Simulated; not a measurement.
# Na3PS4: consecutive steps of a trajectory

Level of theory: DFT PBEsol, scalar-relativistic, plane waves, PAW. The runs took a 420 eV cutoff, a shifted (0.5, 0.5, 0.5 steps) 2×2×2 mesh and Fermi–Dirac smearing (0.02 eV). The mesh is coarse. No spin polarisation.

16 atoms, starting at 1.00 times the perfect crystal's volume (space group I-43m, the cell as given, not relaxed at this level); constant energy, velocities drawn at 200 K, fixed cell; 30 steps of 12 fs. The run is short and not equilibrated. The time step is too long for these atoms, so the motion is inaccurate.

Positions in Å, velocities in 0.01 Å/fs, forces in eV/Å; dE is the potential energy from the first frame shown.

```xyz
16
Lattice="6.9467 0.0000 0.0000 0.0000 6.9467 0.0000 0.0000 0.0000 6.9467" Properties=species:S:1:pos:R:3:v100:R:3:forces:R:3 pbc="T T T" time_fs=120.00 dE_eV=0.0000 T_K=147
Na    3.5225   -0.1310    0.0950    0.0876   -0.0197    0.2304   -0.0843   -0.2285   -0.0719
Na    0.0247    3.7189    3.3798    0.0004    0.1775   -0.0218   -0.0230    0.0755    0.0246
Na   -0.1842    0.3383    3.4707    0.0938    0.2067   -0.0427    0.1232   -0.1143    0.1267
Na    3.3877    3.1340   -0.0719   -0.1000   -0.5807    0.2194    0.2158    0.1479    0.0717
Na    0.0274    3.4789   -0.0674    0.1601   -0.1973   -0.2145   -0.0162    0.1517   -0.0330
Na    3.3901    0.0032    3.4623    0.0223   -0.0529    0.1032   -0.0766   -0.1874    0.1497
P     0.0111    0.0531    0.0610   -0.0397   -0.1103   -0.0160    0.1483   -0.6688   -0.6730
P     3.4882    3.4013    3.4598    0.2678   -0.2042   -0.1400    0.4137    0.4122    0.1241
S     5.7260    1.3045    1.1015   -0.2472    0.0780   -0.1137   -0.1941    0.0267    0.2297
S     2.3219    4.5327    4.7661   -0.2855    0.3415    0.2595    0.2226   -0.0247   -0.4059
S     2.2670    2.2465    2.2534    0.2032    0.4886   -0.1326    0.0068   -0.0011    0.3452
S     5.8275    5.7557    5.7466    0.0515   -0.1356   -0.2818    0.1779    0.4131    0.2584
S     1.2713    1.2080    5.8213    0.0110   -0.0337    0.2343   -0.0294   -0.2454    0.1180
S     4.6114    4.6720    2.2122   -0.3314   -0.0016    0.0600   -0.3399   -0.3803    0.3552
S     1.1148    5.7787    1.3282    0.0189    0.1312    0.1647   -0.0538    0.2810   -0.1206
S     4.8023    2.2193    4.6200    0.1698   -0.2301   -0.2361   -0.4912    0.3425   -0.4988
16
Lattice="6.9467 0.0000 0.0000 0.0000 6.9467 0.0000 0.0000 0.0000 6.9467" Properties=species:S:1:pos:R:3:v100:R:3:forces:R:3 pbc="T T T" time_fs=132.00 dE_eV=0.0815 T_K=112
Na    3.5305   -0.1403    0.1205    0.0369   -0.1532    0.1817   -0.1172   -0.3014   -0.1217
Na    0.0241    3.7424    3.3780   -0.0015    0.2224   -0.0156    0.0156    0.1025    0.0000
Na   -0.1692    0.3597    3.4694    0.1597    0.1506    0.0066    0.1387   -0.1085    0.0694
Na    3.3822    3.0688   -0.0434    0.0207   -0.4729    0.1884    0.2638    0.2803   -0.1950
Na    0.0461    3.4598   -0.0941    0.1524   -0.1064   -0.2250   -0.0146    0.2093   -0.0089
Na    3.3905   -0.0088    3.4792   -0.0294   -0.1372    0.1743   -0.1285   -0.1475    0.1326
P     0.0097    0.0249    0.0440   -0.0424   -0.2705   -0.1746   -0.1628   -0.1882   -0.1756
P     3.5296    3.3860    3.4457    0.2471    0.0526    0.0546   -0.5244    0.9618    0.9175
S     5.6921    1.3145    1.0929   -0.2515    0.0160   -0.0797    0.1702   -0.3702   -0.0415
S     2.2924    4.5731    4.7885   -0.1027    0.2269    0.0597    0.7901   -0.6101   -0.7003
S     2.2915    2.3051    2.2450    0.1314    0.3873   -0.0190   -0.4042   -0.5596    0.2842
S     5.8375    5.7484    5.7184    0.1053    0.0039   -0.1779    0.1199    0.3594    0.3168
S     1.2720    1.1987    5.8519    0.0220   -0.1062    0.2360    0.0898   -0.1565   -0.1083
S     4.5643    4.6636    2.2271   -0.3409   -0.0569    0.1222    0.2873    0.0739   -0.0104
S     1.1159    5.8005    1.3453   -0.0194    0.2095    0.1171   -0.1580    0.1525   -0.1435
S     4.8120    2.1991    4.5809    0.0151   -0.1137   -0.3650   -0.3657    0.3022   -0.2153
16
Lattice="6.9467 0.0000 0.0000 0.0000 6.9467 0.0000 0.0000 0.0000 6.9467" Properties=species:S:1:pos:R:3:v100:R:3:forces:R:3 pbc="T T T" time_fs=144.00 dE_eV=0.1232 T_K=95
Na    3.5314   -0.1678    0.1386   -0.0274   -0.3025    0.1252   -0.1381   -0.2915   -0.1023
Na    0.0244    3.7722    3.3761    0.0100    0.2651   -0.0330    0.0299    0.0672   -0.0688
Na   -0.1459    0.3745    3.4723    0.2288    0.1133    0.0205    0.1359   -0.0395   -0.0145
Na    3.3927    3.0205   -0.0267    0.1596   -0.3288    0.0693    0.2876    0.2921   -0.2777
Na    0.0639    3.4533   -0.1214    0.1434   -0.0115   -0.2105   -0.0211    0.1677    0.0666
Na    3.3831   -0.0298    3.5042   -0.0975   -0.1812    0.2237   -0.1421   -0.0270    0.0635
P     0.0009   -0.0118    0.0191   -0.0982   -0.1861   -0.1127   -0.1356    0.6397    0.5068
P     3.5475    3.4139    3.4729   -0.0846    0.3136    0.3196   -1.2502    0.4349    0.5004
S     5.6656    1.3084    1.0824   -0.1537   -0.1579   -0.1293    0.3710   -0.5927   -0.2332
S     2.2972    4.5871    4.7804    0.1795    0.0143   -0.1360    0.7724   -0.5674   -0.3834
S     2.2986    2.3394    2.2489   -0.0232    0.1784    0.1224   -0.4518   -0.5971    0.4986
S     5.8528    5.7566    5.7039    0.0982    0.0610   -0.1199   -0.1594   -0.0433    0.0044
S     1.2765    1.1825    5.8779    0.0689   -0.1537    0.1556    0.1700   -0.1066   -0.3369
S     4.5296    4.6583    2.2415   -0.1484    0.0641    0.0592    0.7791    0.5963   -0.3385
S     1.1101    5.8290    1.3563   -0.0778    0.2139    0.0683   -0.1656   -0.1285   -0.1266
S     4.8059    2.1920    4.5324   -0.0658   -0.0238   -0.3603   -0.0820    0.1957    0.2415
16
Lattice="6.9467 0.0000 0.0000 0.0000 6.9467 0.0000 0.0000 0.0000 6.9467" Properties=species:S:1:pos:R:3:v100:R:3:forces:R:3 pbc="T T T" time_fs=156.00 dE_eV=0.0492 T_K=122
Na    3.5239   -0.2129    0.1505   -0.0922   -0.4419    0.0848   -0.1192   -0.2621   -0.0582
Na    0.0265    3.8061    3.3700    0.0087    0.2890   -0.0788   -0.0349    0.0278   -0.1132
Na   -0.1143    0.3869    3.4743    0.2815    0.1107    0.0051    0.0731    0.0289   -0.0466
Na    3.4205    2.9899   -0.0267    0.3012   -0.1983   -0.0418    0.2748    0.2260   -0.1636
Na    0.0805    3.4570   -0.1446    0.1244    0.0564   -0.1606   -0.0544    0.1022    0.1315
Na    3.3671   -0.0523    3.5329   -0.1524   -0.1596    0.2374   -0.0760    0.1127   -0.0090
P    -0.0139   -0.0198    0.0170   -0.1196    0.0858    0.0765    0.0212    0.8152    0.5056
P     3.5093    3.4613    3.5225   -0.3635    0.3277    0.2334   -0.2420   -0.3594   -0.9619
S     5.6552    1.2766    1.0618   -0.0408   -0.3298   -0.1924    0.2541   -0.3593   -0.1160
S     2.3355    4.5765    4.7558    0.3164   -0.0657   -0.1074   -0.0138    0.1242    0.5414
S     2.2860    2.3479    2.2744   -0.1768   -0.0035    0.3062   -0.3989   -0.4105    0.5194
S     5.8611    5.7630    5.6896    0.0264    0.0087   -0.1464   -0.2381   -0.2461   -0.1513
S     1.2885    1.1618    5.8893    0.1330   -0.1845    0.0211    0.1850   -0.0639   -0.4079
S     4.5287    4.6789    2.2413    0.0818    0.2376   -0.0116    0.4957    0.3649   -0.0539
S     1.0972    5.8518    1.3617   -0.1199    0.1247    0.0350   -0.0675   -0.3654   -0.0579
S     4.7962    2.1934    4.4944   -0.0913    0.0594   -0.2370   -0.0593    0.2648    0.4414
16
Lattice="6.9467 0.0000 0.0000 0.0000 6.9467 0.0000 0.0000 0.0000 6.9467" Properties=species:S:1:pos:R:3:v100:R:3:forces:R:3 pbc="T T T" time_fs=168.00 dE_eV=0.0499 T_K=136
Na    3.5093   -0.2738    0.1589   -0.1419   -0.5710    0.0540   -0.0782   -0.2509   -0.0644
Na    0.0265    3.8416    3.3572   -0.0234    0.3033   -0.1214   -0.0925    0.0290   -0.0563
Na   -0.0783    0.4010    3.4735    0.2942    0.1304   -0.0049   -0.0226    0.0495    0.0067
Na    3.4650    2.9729   -0.0367    0.4199   -0.1006   -0.0888    0.1965    0.1617   -0.0227
Na    0.0938    3.4669   -0.1599    0.0948    0.1001   -0.0981   -0.0631    0.0712    0.1165
Na    3.3465   -0.0681    3.5611   -0.1678   -0.0818    0.2317    0.0151    0.1961   -0.0136
P    -0.0278    0.0088    0.0375   -0.0537    0.2058    0.0805    0.3311   -0.1733   -0.4840
P     3.4603    3.4926    3.5289   -0.1733    0.0797   -0.2657    1.2598   -0.9676   -1.7086
S     5.6558    1.2292    1.0362   -0.0449   -0.3240   -0.1433   -0.2767    0.3912    0.3878
S     2.3732    4.5713    4.7547    0.1550    0.1106    0.2297   -0.8805    0.8522    1.3254
S     2.2561    2.3386    2.3224   -0.3205   -0.1321    0.4218   -0.3969   -0.3013    0.1206
S     5.8591    5.7587    5.6688   -0.0125   -0.0301   -0.1466    0.0224    0.0309    0.1505
S     1.3085    1.1383    5.8830    0.1871   -0.1909   -0.1015    0.1149    0.0287   -0.2713
S     4.5492    4.7154    2.2387    0.1698    0.2927    0.0089   -0.0084   -0.0599    0.1678
S     1.0813    5.8589    1.3647   -0.1281   -0.0146    0.0284    0.0219   -0.4059    0.0214
S     4.7840    2.2062    4.4755   -0.1278    0.1701   -0.0987   -0.1429    0.3483    0.3243
16
Lattice="6.9467 0.0000 0.0000 0.0000 6.9467 0.0000 0.0000 0.0000 6.9467" Properties=species:S:1:pos:R:3:v100:R:3:forces:R:3 pbc="T T T" time_fs=180.00 dE_eV=-0.0603 T_K=180
Na    3.4899   -0.3499    0.1635   -0.1720   -0.6917    0.0051   -0.0416   -0.2282   -0.1295
Na    0.0209    3.8789    3.3409   -0.0538    0.3246   -0.1152   -0.0284    0.0557    0.0811
Na   -0.0437    0.4182    3.4732    0.2642    0.1499    0.0129   -0.0963    0.0279    0.0640
Na    3.5213    2.9657   -0.0480    0.4810   -0.0252   -0.0901    0.0460    0.1378    0.0174
Na    0.1033    3.4810   -0.1682    0.0808    0.1288   -0.0573    0.0073    0.0428    0.0455
Na    3.3268   -0.0720    3.5885   -0.1516    0.0098    0.2393    0.0491    0.1678    0.0437
P    -0.0268    0.0296    0.0363    0.1107    0.0083   -0.1917    0.5487   -0.8833   -0.9726
P     3.4677    3.4804    3.4587    0.1345   -0.0469   -0.5251    0.3868    0.2899    0.3209
S     5.6445    1.1988    1.0274   -0.1822   -0.1138    0.0341   -0.4836    0.7728    0.5944
S     2.3727    4.6031    4.8109   -0.0067    0.2424    0.4636   -0.0145   -0.1225   -0.0299
S     2.2091    2.3162    2.3756   -0.4527   -0.2354    0.3670   -0.3353   -0.2713   -0.4237
S     5.8581    5.7558    5.6545    0.0134    0.0192   -0.0594    0.1211    0.2420    0.3321
S     1.3334    1.1160    5.8649    0.2036   -0.1585   -0.1579   -0.0239    0.1507   -0.0411
S     4.5694    4.7492    2.2434    0.1304    0.2358    0.0314   -0.2101   -0.2550   -0.0432
S     1.0664    5.8483    1.3685   -0.1263   -0.1335    0.0332   -0.0117   -0.2524    0.0050
S     4.7655    2.2342    4.4707   -0.1380    0.2556   -0.0156    0.0864    0.1252    0.1358
16
Lattice="6.9467 0.0000 0.0000 0.0000 6.9467 0.0000 0.0000 0.0000 6.9467" Properties=species:S:1:pos:R:3:v100:R:3:forces:R:3 pbc="T T T" time_fs=192.00 dE_eV=-0.0072 T_K=156
Na    3.4680   -0.4398    0.1602   -0.1764   -0.7746   -0.0598    0.0242   -0.1012   -0.1284
Na    0.0136    3.9195    3.3295   -0.0490    0.3409   -0.0556    0.0474    0.0087    0.1556
Na   -0.0149    0.4370    3.4766    0.1980    0.1684    0.0343   -0.1666    0.0456    0.0210
Na    3.5804    2.9669   -0.0583    0.4735    0.0271   -0.0674   -0.0759    0.0701    0.0727
Na    0.1132    3.4978   -0.1737    0.0986    0.1255   -0.0349    0.0637   -0.0559    0.0438
Na    3.3101   -0.0657    3.6186   -0.1207    0.0928    0.2591    0.0737    0.1619    0.0347
P    -0.0012    0.0108   -0.0085    0.1823   -0.1771   -0.3572   -0.1658   -0.1089    0.0868
P     3.4925    3.4813    3.4029    0.0750    0.0761   -0.2238   -0.7050    0.3682    1.2910
S     5.6121    1.2019    1.0444   -0.2060    0.0400    0.1273    0.3517    0.0792   -0.0782
S     2.3716    4.6295    4.8659    0.0610    0.1190    0.3128    0.3894   -0.5605   -0.8050
S     2.1475    2.2821    2.4105   -0.4740   -0.2432    0.2171    0.2174    0.2285   -0.4067
S     5.8623    5.7633    5.6545    0.0304    0.0725    0.0127   -0.0266    0.0534    0.0674
S     1.3573    1.1002    5.8451    0.1886   -0.0936   -0.1566   -0.0588    0.2084    0.0481
S     4.5805    4.7720    2.2463    0.0481    0.1515   -0.0277   -0.2455   -0.2123   -0.2844
S     1.0510    5.8269    1.3726   -0.1368   -0.1987    0.0100   -0.0466   -0.1087   -0.1335
S     4.7509    2.2676    4.4718   -0.0640    0.2644    0.0117    0.3232   -0.0764    0.0152
```

**Question.** What is the next frame?

**Answer.**
```xyz
16
Lattice="6.9467 0.0000 0.0000 0.0000 6.9467 0.0000 0.0000 0.0000 6.9467" Properties=species:S:1:pos:R:3:v100:R:3:forces:R:3 pbc="T T T" time_fs=204.00 dE_eV=0.1014 T_K=110
Na    3.4475   -0.5358    0.1491   -0.1502   -0.7827   -0.1095    0.0799    0.0691   -0.0687
Na    0.0091    3.9607    3.3276   -0.0252    0.3273    0.0234    0.0470   -0.0624    0.1582
Na    0.0039    0.4586    3.4814    0.1000    0.1966    0.0263   -0.2229    0.0665   -0.0530
Na    3.6349    2.9722   -0.0642    0.4188    0.0404   -0.0094   -0.1412   -0.0170    0.1578
Na    0.1269    3.5111   -0.1765    0.1338    0.0727   -0.0040    0.0760   -0.1538    0.0789
Na    3.2978   -0.0497    3.6507   -0.0736    0.1771    0.2594    0.1134    0.1728   -0.0335
P     0.0170   -0.0129   -0.0494    0.0799   -0.0800   -0.1530   -0.3822    0.6286    1.0058
P     3.4857    3.4987    3.4050   -0.2299    0.1457    0.2018   -0.9261    0.0041    0.9864
S     5.5950    1.2084    1.0580    0.0034   -0.0066    0.0236    0.8079   -0.3375   -0.4962
S     2.3873    4.6316    4.8860    0.1847   -0.0710    0.0159    0.2953   -0.4921   -0.8392
S     2.0953    2.2578    2.4277   -0.3082   -0.0747    0.1084    0.7006    0.7043   -0.1953
S     5.8654    5.7732    5.6575   -0.0184    0.0336   -0.0373   -0.2441   -0.2688   -0.3442
S     1.3787    1.0935    5.8273    0.1567   -0.0339   -0.1235   -0.1183    0.1225    0.1356
S     4.5810    4.7855    2.2368   -0.0724    0.0606   -0.1099   -0.4216   -0.2906   -0.1705
S     1.0336    5.8007    1.3709   -0.1518   -0.2169   -0.0655   -0.0363    0.0076   -0.2845
S     4.7502    2.2976    4.4735    0.0616    0.2230    0.0076    0.3726   -0.1533   -0.0377
```

Wall time of the runs with 16 atoms in the input: PBEsol single point, 2 s; PBEsol dynamics run, 53 s. They ran on 4 threads (processor not recorded). Launch command: `dft run input.yaml --threads 4 --pin off --max-ram 5120MiB --backend cpu --events-out ev --progress --plain --runs-dir out`. Each time covers all that its run computed. The program was a development build.
